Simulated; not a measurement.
## GdAl7O12: what a change of hamiltonian.pseudopotentials, basis.ecutwfc does

All numbers are calculated (PBEsol+U (Gd 6 eV), collinear spin, no spin-orbit coupling; PAW set soft_2, 420 eV, k-mesh 3×3×3), not measured. These are the settings of the reference run.

Cell:

```
cell
1.0
     2.3869    4.1343    0.0000
    -2.3869    4.1343    0.0000
     0.0000    2.7562    8.6766
Gd Al O
1 7 12
Direct
  0.9426 0.9397 0.1769
  0.4298 0.4268 0.7155
  0.8265 0.8235 0.5254
  0.3298 0.3269 0.0155
  0.6770 0.6741 0.9738
  0.1769 0.1740 0.4741
  0.5709 0.5680 0.2921
  0.0779 0.0750 0.7711
  0.0702 0.6910 0.8764
  0.5627 0.1844 0.3883
  0.8197 0.1183 0.6298
  0.4073 0.5245 0.1275
  0.6939 0.3613 0.8764
  0.1873 0.8636 0.3883
  0.3643 0.0673 0.8764
  0.8665 0.5598 0.3883
  0.1212 0.4312 0.6298
  0.5274 0.9397 0.1275
  0.4341 0.8167 0.6298
  0.9427 0.4043 0.1275
```

The reference run of this cell is solved again as a single point with these keys changed:

| key | reference run | changed run |
| --- | --- | --- |
| hamiltonian.pseudopotentials | not typed | {kind: paw, source: jth} |
| basis.ecutwfc | 420 | not typed |

How does the changed run end?

It is refused before the calculation starts. Message: Error: inconsistent input (hamiltonian.pseudopotentials.source, hamiltonian.xc, hamiltonian.pseudopotentials.xc_functional): this build's library has no table of `source: jth` for `kind: paw` and the PBEsol files: it has one for `kind: paw` and the PBE files, or for `kind: paw` and the LDA files. Leave `source` out
